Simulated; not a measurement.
# HgI (Moschelite): from bands to localised orbitals, part 4 of 4

Aim: build maximally localised Wannier functions for HgI (Moschelite) from several sets of trial orbitals, and check spreads and centres, and how well the models interpolate the bands. Plan: PBE, anion s p, 6×6×6; PBE, anion s p, 4×4×4; PBE, anion p, 6×6×6; PBE, metal d and anion p, 6×6×6; PBE, metal d, 6×6×6; r2SCAN, anion s p, 6×6×6; r2SCAN, metal d, 6×6×6; r2SCAN, metal d and anion p, 6×6×6 (level, trial orbitals, Wannier mesh).

Plane waves, PAW; no spin-orbit coupling unless a run is so named. The steps go on from the part before.

## 8. r2SCAN, metal d, 6×6×6

Input file input.yaml:

```yaml
crystal:
  lattice:
    - [-2.4450441846, 2.4450441846, 5.8763562921]
    - [2.4450441846, -2.4450441846, 5.8763562921]
    - [2.4450441846, 2.4450441846, -5.8763562921]
  atoms:
    - { symbol: Hg, position: [0.1111498554, 0.1111498554, 0.0] }
    - { symbol: Hg, position: [0.8888501446, 0.8888501446, 0.0] }
    - { symbol: I, position: [0.346694707, 0.346694707, 0.0] }
    - { symbol: I, position: [0.653305293, 0.653305293, 0.0] }
kpoints:
  mp_grid: { grid: [6, 6, 6] }
  band_path:
    path:
      - [[0.0, 0.0, 0.0], [-6.488915715953e-18, 6.488915715953e-18, 0.5], [0.25, 0.25, 0.25], [1.252071356893e-18, 0.5, -1.252071356893e-18], [0.0, 0.0, 0.0], [0.5, 0.5, -0.5], [0.2932809906245, 0.7067190093755, -0.2932809906245]]
      - [[-0.2932809906245, 0.2932809906245, 0.2932809906245], [0.0, 0.0, 0.0]]
      - [[-6.488915715953e-18, 6.488915715953e-18, 0.5], [-0.08656198124907, 0.08656198124907, 0.5]]
      - [[0.5, 0.5, -0.08656198124907], [0.5, 0.5, -0.5]]
    npoints: 10
hamiltonian:
  xc: r2scan
scf:
  occupations: { method: fixed }
  n_extra_bands: 6
output:
  forces: false
  stress: false
  eigenvalues: true
  wannier:
    kmesh: [6, 6, 6]
    projections: [{ species: Hg, l: d, shell: 5 }]
    minimise: true
    write_hr: true
    conv_tol: 1.0e-08
    max_iter: 3000
```

On the command line:

```console
$ dft run input.yaml --threads 4 --pin off --max-ram 3686MiB --backend cpu --events-out ev --progress --plain --runs-dir out
```

The log of the run, shortened:

```text
Warning: RAYON_NUM_THREADS=4 ignored (pool sized by the plan → 4); use --threads N
scf.n_extra_bands = 6 over 37 filled bands (N_el = 74.0): the run solves 43 bands
[...]
Pseudopotentials: kind: paw
Pseudopotential: Hg, paw, valence charge 20, recommended cutoff 500 eV (meta_gga), Hg.paw
Pseudopotential: I, paw, valence charge 17, recommended cutoff 500 eV (meta_gga), I.paw
Functional definition: r2SCAN
[...]
Crystal: 4 atoms, lattice volume = 140.521 Å³
[...]
SCF converged after 6 iterations
Free energy (F): -42712.943665 eV
[...]
E sigma→0 (E₀):  -42712.943665 eV
Fermi energy:    6.853835 eV
[...]
--- Band table (eV; the first three rows and the last of 30) ---
[...]
Wannier search: line search 1 of at most 3000: gauge-dependent spread (as the search counts it) 0.0782619 Å², largest recent change 2.3e-2 Å² and fall left 6.2e-7 Å² against conv_tol 1.0e-8 Å², 0 stops escaped
```

Run time: 15 s. Hardware: 4 threads of Arm Neoverse V2, shared host; peak memory 1.2 GiB.

wannier.win names the bands that the functions span: 21-30 (counted from 1; 37 are filled).

The head of wannier.spreads.toml:

```toml
omega_i_ang2 = 11.957126075090713
omega_d_ang2 = 0.001766142271016383
omega_od_ang2 = 0.07649413981131054
omega_total_ang2 = 12.03538635717304
least_projectability = 0.7563301211590391
b_vectors_match_mmn = true
n_iter = 7
converged = true
rejected_fitted_steps = 0
```

The functions (centres in Å, on-site energies from the top of the filled bands):

| n | x | y | z | spread (Å²) | on-site (eV) | nearest atoms | distance (Å) |
| --- | --- | --- | --- | --- | --- | --- | --- |
| 1 | 0.000 | 0.000 | 1.499 | 2.141 | -6.367 | Hg1 | 0.19 |
| 2 | 0.000 | 0.000 | 1.345 | 0.983 | -5.933 | Hg1 | 0.04 |
| 3 | 0.000 | 0.000 | 1.345 | 0.983 | -5.933 | Hg1 | 0.04 |
| 4 | 0.000 | 0.000 | 1.309 | 0.820 | -5.708 | Hg1 | 0.00 |
| 5 | 0.000 | 0.000 | 1.321 | 1.091 | -5.753 | Hg1 | 0.01 |
| 6 | 0.000 | 0.000 | 10.253 | 2.141 | -6.367 | Hg2 | 0.19 |
| 7 | 0.000 | 0.000 | 10.408 | 0.983 | -5.933 | Hg2 | 0.04 |
| 8 | 0.000 | 0.000 | 10.408 | 0.983 | -5.933 | Hg2 | 0.04 |
| 9 | 0.000 | 0.000 | 10.443 | 0.820 | -5.708 | Hg2 | 0.00 |
| 10 | 0.000 | 0.000 | 10.432 | 1.091 | -5.753 | Hg2 | 0.01 |

Along the path each interpolated band stays within 0.00, 0.00, 0.00, 0.00, 0.00, 0.00, 0.00, 0.00, 0.00, 0.00 eV of the nearest computed level, from the lowest band up.

## 9. r2SCAN, metal d and anion p, 6×6×6

Changes to input.yaml since step 8:

```diff
@@ -30,3 +30,3 @@
     kmesh: [6, 6, 6]
-    projections: [{ species: Hg, l: d, shell: 5 }]
+    projections: [{ species: Hg, l: d, shell: 5 }, { species: I, l: p, shell: 5 }]
     minimise: true
```

On the command line:

```console
$ dft run input.yaml --threads 4 --pin off --max-ram 3686MiB --backend cpu --events-out ev --progress --plain --runs-dir out
```

The log of the run:

```text
Warning: RAYON_NUM_THREADS=4 ignored (pool sized by the plan → 4); use --threads N
scf.n_extra_bands = 6 over 37 filled bands (N_el = 74.0): the run solves 43 bands
[... 10 set-up lines as earlier in the session ...]
Crystal: 4 atoms, lattice volume = 140.521 Å³
Basis set: ecut = 500 eV, 3573 PW (Γ), exchange–correlation on 200×200×200 points (64 copies of the dense FFT grid, shifted against one another)
Bands: 43, of which v1, the nominal top of the filled ones, is band 37 counted from 1 (36 counted from 0)
[... 2 set-up lines as earlier in the session ...]
k-points: 30 of 216
[... 10 set-up lines as earlier in the session ...]
SCF iter   1: F=—  HF=-42712.937705 eV  |F-HF|=—  |Δ(HF+E_count)|=         —  Δρ=5.70e-3  dr2=3.01e-2  dr2_τ=2.84e-2  ethr=1.77e-3  ⟨swp⟩=5.3  Hψ=4368  notcnv=0  defer=108
preconditioner: auto → Resta (q_TF=auto, 2.452 Å⁻¹)  ε∞=4.3  [insulator: Δε(μ)=1.752 eV  Ē_g=10.559 eV  n_scr=32 (ndim 8)  ℏωp=19.3 eV  f_vac=0.118  ε∞_Penn≈4.3]
SCF iter   2: F=—  HF=-42712.942302 eV  |F-HF|=—  |Δ(HF+E_count)|=   4.60e-3  Δρ=2.73e-3  dr2=5.01e-3  dr2_τ=1.24e-3  ethr=4.07e-5  ⟨swp⟩=3.0  Hψ=2210  notcnv=0  defer=118
SCF iter   3: F=—  HF=-42712.943452 eV  |F-HF|=—  |Δ(HF+E_count)|=   1.15e-3  Δρ=7.79e-4  dr2=5.52e-4  dr2_τ=2.66e-5  ethr=6.77e-6  ⟨swp⟩=2.7  Hψ=1844  notcnv=0  defer=118
SCF iter   4: F=—  HF=-42712.943726 eV  |F-HF|=—  |Δ(HF+E_count)|=   2.75e-4  Δρ=1.31e-4  dr2=1.98e-5  dr2_τ=2.27e-6  ethr=7.45e-7  ⟨swp⟩=2.0  Hψ=1868  notcnv=0  defer=118
SCF iter   5: F=—  HF=-42712.943663 eV  |F-HF|=—  |Δ(HF+E_count)|=   6.35e-5  Δρ=4.81e-5  dr2=2.12e-6  dr2_τ=1.99e-7  ethr=2.68e-8  ⟨swp⟩=2.0  Hψ=2111  notcnv=0  defer=113
SCF iter   6: F=-42712.943665 eV  HF=-42712.943665 eV  |F-HF|=6.79e-8  |Δ(HF+E_count)|=   2.21e-6  Δρ=7.98e-6  dr2=9.26e-8  dr2_τ=9.78e-9  ethr=1.35e-10  ⟨swp⟩=10.9  Hψ=6414  notcnv=0
SCF 1 converged in 6 iterations: F = -42712.943665 eV  dr2 = 9.26e-8
NSCF: frozen V_eff on 94 k-points
NSCF: frozen V_eff on 34 k-points
the Wannier pass solved 34 of the 216 points of its mesh, and has the states at the others by symmetry: states obtained by the crystal's operations at points that were solved too leave a residual of 5.20e-13 eV (read by the count's bands and the next), within 8.33e-6 eV
SCF converged after 6 iterations
Free energy (F): -42712.943665 eV
Harris-Foulkes:  -42712.943665 eV  (|F-HF|=6.79e-8)
Internal energy: -42712.943665 eV  (E = F + TS)
E sigma→0 (E₀):  -42712.943665 eV
Fermi energy:    6.853835 eV
--- Per-component energies (eV) ---
  E_band       = -1811.819130
  E_kinetic    = 1584.777659
  E_local      = -10440.729334  (includes V_loc(G=0)·N_el)
  E_nonlocal   = -32.491212
  E_hartree    = 4826.946526
  E_xc         = -657.003127
  E_vxc        = -857.218423  (∫ρ·V_xc dr)
  E_paw        = -29620.525207  (= ΣΔE_a)
  E_vpaw       = -1776.467528  (= ΣTr[D̂ρ^β])
  E_aug_tail   = 0.000705  (compensation charges beyond the density's cutoff)
  E_vtau       = 56.399691  (kinetic-family band-sum trace: ∫τ·v_τ [+ j·A + Jᵃ·Aᵃ] dr)
  E_ewald      = -8373.767927
  E_core_change = -0.151749  (= ΣΔE_core)
  E_smearing   = -0.000000  (= −TS)
  E_closure    = -0.000000  (closes the sum)
  Σ components = -42712.943665   (vs F -42712.943665, Δ=0.00e0)
--- Band table (eV; the first three rows and the last of 30) ---
  k-point 0: bands = ["-109.1241", "-109.1173", "-57.1225", "-56.9839", "-56.9266", "-56.9266", "-56.9143", "-56.9143", "-38.1163", "-38.1131", "-38.0708", "-38.0708", "-38.0706", "-38.0706", "-37.9584", "-37.9577", "-37.9566", "-37.9564", "-5.6946", "-4.8018", "-0.4707", "0.5205", "0.5205", "1.0806", "1.0901", "1.2444", "1.2960", "1.4073", "1.4073", "1.8150", "3.7713", "4.0235", "4.0865", "5.3291", "5.3291", "5.9047", "5.9047", "10.1691", "12.3549", "12.3549", "13.0962", "14.0505", "14.1313"]
  k-point 1: bands = ["-109.1241", "-109.1173", "-57.1225", "-56.9839", "-56.9266", "-56.9266", "-56.9143", "-56.9143", "-38.1164", "-38.1130", "-38.0710", "-38.0708", "-38.0706", "-38.0705", "-37.9583", "-37.9578", "-37.9566", "-37.9564", "-5.5938", "-4.8402", "-0.4610", "0.4855", "0.5165", "1.0489", "1.0979", "1.2337", "1.2498", "1.3995", "1.4720", "1.7478", "3.2597", "3.7862", "4.1605", "5.1191", "5.7676", "6.2159", "6.5165", "10.2238", "11.1054", "11.8752", "13.6440", "13.9966", "14.0105"]
  k-point 2: bands = ["-109.1241", "-109.1173", "-57.1224", "-56.9839", "-56.9266", "-56.9266", "-56.9143", "-56.9143", "-38.1164", "-38.1129", "-38.0713", "-38.0708", "-38.0707", "-38.0702", "-37.9582", "-37.9579", "-37.9565", "-37.9565", "-5.3978", "-4.9352", "-0.4491", "0.4264", "0.5094", "1.0803", "1.1403", "1.2394", "1.2773", "1.3734", "1.5444", "1.6723", "2.9488", "3.9351", "4.5313", "4.7323", "5.4586", "5.5042", "6.6067", "10.1682", "11.7206", "12.2274", "13.1073", "13.2778", "14.4531"]
  k-point 29: bands = ["-109.1241", "-109.1173", "-57.1224", "-56.9839", "-56.9266", "-56.9266", "-56.9143", "-56.9143", "-38.1166", "-38.1128", "-38.0714", "-38.0714", "-38.0701", "-38.0701", "-37.9583", "-37.9577", "-37.9567", "-37.9564", "-5.3803", "-5.1430", "-0.4599", "0.4504", "0.4504", "1.0507", "1.1185", "1.2664", "1.2750", "1.3366", "1.5643", "1.5643", "2.7877", "4.8047", "4.8047", "4.8077", "6.1303", "6.3301", "6.3301", "9.4646", "11.6836", "12.5611", "13.9265", "13.9265", "14.8421"]
Wannier search: line search 1 of at most 3000: gauge-dependent spread (as the search counts it) 0.7616924 Å², largest recent change 4.4e-1 Å² and fall left 5.4e-4 Å² against conv_tol 1.0e-8 Å², 0 stops escaped
```

Run time: 16 s. Hardware: 4 threads of Arm Neoverse V2, shared host; peak memory 1.2 GiB.

wannier.win names the bands that the functions span: 21-30, combinations of 31-37 (counted from 1; 37 are filled). Combinations are drawn from entangled bands, so such a model needn't follow any one band.

The head of wannier.spreads.toml:

```toml
omega_i_ang2 = 26.8341256087931
omega_d_ang2 = 0.014050662092784296
omega_od_ang2 = 0.7462423496376418
omega_total_ang2 = 27.594418620523527
least_projectability = 0.6591101625571031
b_vectors_match_mmn = true
n_iter = 8
converged = true
rejected_fitted_steps = 0
```

The functions (centres in Å, on-site energies from the top of the filled bands):

| n | x | y | z | spread (Å²) | on-site (eV) | nearest atoms | distance (Å) |
| --- | --- | --- | --- | --- | --- | --- | --- |
| 1 | 0.000 | 0.000 | 1.162 | 1.360 | -5.793 | Hg1 | 0.14 |
| 2 | 0.000 | 0.000 | 1.303 | 0.796 | -5.859 | Hg1 | 0.00 |
| 3 | 0.000 | 0.000 | 1.303 | 0.796 | -5.859 | Hg1 | 0.00 |
| 4 | 0.000 | 0.000 | 1.307 | 0.750 | -5.688 | Hg1 | 0.00 |
| 5 | 0.000 | 0.000 | 1.309 | 0.793 | -5.626 | Hg1 | 0.00 |
| 6 | 0.000 | 0.000 | 10.591 | 1.360 | -5.793 | Hg2 | 0.14 |
| 7 | 0.000 | 0.000 | 10.450 | 0.796 | -5.859 | Hg2 | 0.00 |
| 8 | 0.000 | 0.000 | 10.450 | 0.796 | -5.859 | Hg2 | 0.00 |
| 9 | 0.000 | 0.000 | 10.446 | 0.750 | -5.688 | Hg2 | 0.00 |
| 10 | 0.000 | 0.000 | 10.444 | 0.793 | -5.626 | Hg2 | 0.00 |
| 11 | 0.000 | 0.000 | 3.670 | 3.631 | -2.931 | I3 | 0.40 |
| 12 | 0.000 | 0.000 | 4.086 | 2.835 | -1.754 | I3 | 0.01 |
| 13 | 0.000 | 0.000 | 4.086 | 2.835 | -1.754 | I3 | 0.01 |
| 14 | 0.000 | 0.000 | 8.082 | 3.631 | -2.931 | I4 | 0.40 |
| 15 | 0.000 | 0.000 | 7.667 | 2.835 | -1.754 | I4 | 0.01 |
| 16 | 0.000 | 0.000 | 7.667 | 2.835 | -1.754 | I4 | 0.01 |

Along the path each interpolated band stays within 0.01, 0.00, 0.00, 0.01, 0.01, 0.01, 0.00, 0.02, 0.00, 0.01, 0.80, 1.08 and so on, 0.63 at most for the rest, eV of the nearest computed level, from the lowest band up.

Misses of an eV or more mean that the model does not follow those bands.

## 10. All runs side by side

| run | functions | total spread (Å²) | invariant part (Å²) | mean spread (Å²) | largest miss of a band (eV) | time |
| --- | --- | --- | --- | --- | --- | --- |
| PBE, anion s p, 6×6×6 | 8 | 24.929 | 23.216 | 3.116 | 1.35 | 8.3 s |
| PBE, anion s p, 4×4×4 | 8 | 22.650 | 20.788 | 2.831 | 1.32 | 6.1 s |
| PBE, anion p, 6×6×6 | 6 | 24.774 | 24.374 | 4.129 | 1.34 | 8.3 s |
| PBE, metal d and anion p, 6×6×6 | 16 | 28.464 | 27.610 | 1.779 | 1.09 | 8.8 s |
| PBE, metal d, 6×6×6 | 10 | 12.336 | 12.249 | 1.234 | 0.00 | 8.3 s |
| r2SCAN, anion s p, 6×6×6 | 8 | 23.791 | 22.123 | 2.974 | 1.20 | 15 s |
| r2SCAN, metal d, 6×6×6 | 10 | 12.035 | 11.957 | 1.204 | 0.00 | 15 s |
| r2SCAN, metal d and anion p, 6×6×6 | 16 | 27.594 | 26.834 | 1.725 | 1.08 | 16 s |

## 11. What came out

The summary covers parts 1 to 4.

| quantity | value |
| --- | --- |
| total spread, PBE, anion s p, 6×6×6 | 24.93 Å² over 8 functions |
| total spread, PBE, anion s p, 4×4×4 | 22.65 Å² over 8 functions |
| total spread, PBE, anion p, 6×6×6 | 24.77 Å² over 6 functions |
| total spread, PBE, metal d and anion p, 6×6×6 | 28.46 Å² over 16 functions |
| total spread, PBE, metal d, 6×6×6 | 12.34 Å² over 10 functions |
| total spread, r2SCAN, anion s p, 6×6×6 | 23.79 Å² over 8 functions |
| total spread, r2SCAN, metal d, 6×6×6 | 12.04 Å² over 10 functions |
| total spread, r2SCAN, metal d and anion p, 6×6×6 | 27.59 Å² over 16 functions |
| centres of the first set | 0.56 to 1.08 Å from the nearest atom |

With PBE, anion s p, 6×6×6 the 8 functions move off the atoms, with a mean spread of 3.12 Å²; 93 % of the total is gauge invariant. The total spread goes from 22.65 Å² on 4×4×4 to 24.93 Å² on 6×6×6: finite differences in k understate it on coarse meshes, while the largest miss of a band goes from 1.32 to 1.35 eV. On one set and mesh the functional gives 24.93 (PBE), 23.79 (r2SCAN) Å².
